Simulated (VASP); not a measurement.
Crystal: MgTe.

```xyz
4
Lattice="4.5200 0.0000 0.0000 -2.2600 3.9144 0.0000 0.0000 0.0000 7.3300" Properties=species:S:1:pos:R:3 pbc="T T T"
Te    2.2600    1.3048    6.4870
Te    0.0000    2.6096    2.8220
Mg    2.2600    1.3048    3.6650
Mg    0.0000    2.6096    0.0000
```

- Program: VASP 6.6.1
- Task: relaxation of cell and atoms
- Functional: RPBE
- Potentials or basis: VASP PAW PBE potentials, release 64 (Te, Mg)
- Cutoff: 600 eV
- k mesh: 7 × 7 × 4
- Occupations: fermi-dirac, width 0.05 eV
- Spin: no spin polarisation

At the start: pressure 3.6 GPa; volume 32.42 Å³/atom.

Problem. Where does the relaxation end?

Solution. Over 10 steps the energy falls by 36.3 meV/atom and the volume is 35.59 Å³/atom (+9.8 %); space group P6_3mc (No. 186, to 0.05 Å).

The path:
```
step  energy change (eV)  largest force (eV/Å)  pressure (GPa)  volume (Å³)
   1              0.0000                0.2391            3.62       129.69
   2             -0.1398                0.0561           -0.34       143.90
   3             -0.1413                0.0699           -0.01       142.39
   4             -0.1413                0.0675           -0.06       142.65
   5             -0.1423                0.0532           -0.06       142.61
   6             -0.1443                0.0086           -0.03       142.51
   7             -0.1430                0.0895            0.03       142.29
   8             -0.1447                0.0214           -0.01       142.44
   9             -0.1451                0.0086            0.02       142.33
  10             -0.1452                0.0014            0.01       142.36
```

Final structure:
```yaml
crystal:
  lattice:
    - [4.65775, 0.00000, 0.00000]
    - [-2.32887, 4.03373, 0.00000]
    - [0.00000, 0.00000, 7.57710]
  atoms:
    - { symbol: Te, position: [0.66667, 0.33333, 0.88078] }
    - { symbol: Te, position: [0.33333, 0.66667, 0.38078] }
    - { symbol: Mg, position: [0.66667, 0.33333, 0.50422] }
    - { symbol: Mg, position: [0.33333, 0.66667, 0.00422] }
```

Caveat: the PAW data sets were made with another functional, which shifts forces and pressure a little.

The RPBE cell relaxation behind this (4 atoms in its input) needed 6.7 min of wall time on one MPI rank of Intel Xeon Platinum 8488C (Sapphire Rapids). Launch command: `mpirun -np 1 vasp_std > vasp.out`. The host was shared, so the time is rough.
